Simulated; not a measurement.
Pm-3m: 4 crystals compared

All 4 crystals share space group Pm-3m (No. 221) and the same kinds of sites, 2 atoms in the primitive cell. They are database entries and needn't be the stable phases. The set is a selection: crystals with unstable modes on a coarse mesh or in a metal were left out. Cells are relaxed by PAW under the functional.

Quantity: harmonic phonons by finite displacements (no LO-TO term; negative means unstable), on a 2×2×2 q mesh. Level: PBEsol, all-electron LAPW, scalar-relativistic.

| crystal | cell (conventional) | k mesh | smearing (eV) | highest mode (cm⁻¹) | lowest at X (cm⁻¹) | lowest at M (cm⁻¹) | lowest at R (cm⁻¹) | highest at Γ (cm⁻¹) |
| --- | --- | --- | --- | --- | --- | --- | --- | --- |
| CsH | a = 3.725 Å | 6×6×6 | none | 693 | 26.2 | 20.7 | 73.2 | 363 |
| CsBr | a = 4.240 Å | 6×6×6 | none | 91.6 | 39.0 | 35.3 | 56.9 | 69.2 |
| CsAu | a = 4.162 Å | 6×6×6 | none | ? | ? | ? | ? | ? |
| LiHg | a = 3.258 Å | 12×12×12 | 0.05 | 321 | 52.8 | 36.0 | 62.9 | 275 |

Q: What did the calculation give for CsAu?

A: highest mode = 75.0 cm⁻¹, lowest at X = 37.2 cm⁻¹, lowest at M = 13.5 cm⁻¹, lowest at R = 32.7 cm⁻¹, highest at Γ = 59.1 cm⁻¹.

Keep in mind: a very soft zone-boundary mode, near an instability or sensitive to the mesh (CsH, CsAu); no spin-orbit coupling on heavy atoms (CsAu, LiHg); responses of metals move with mesh and smearing (LiHg).

Time and hardware: 4 of the runs behind this (PBEsol phonon) took 2.1 to 24 min of wall time each, on one thread of various Arm Neoverse and Intel Xeon processors. Launch command: `dft run input.yaml --threads 1 --pin off --max-ram 3072MiB --backend cpu --events-out ev --progress --plain --runs-dir out`. The hosts were shared with other jobs. The program was a development build.
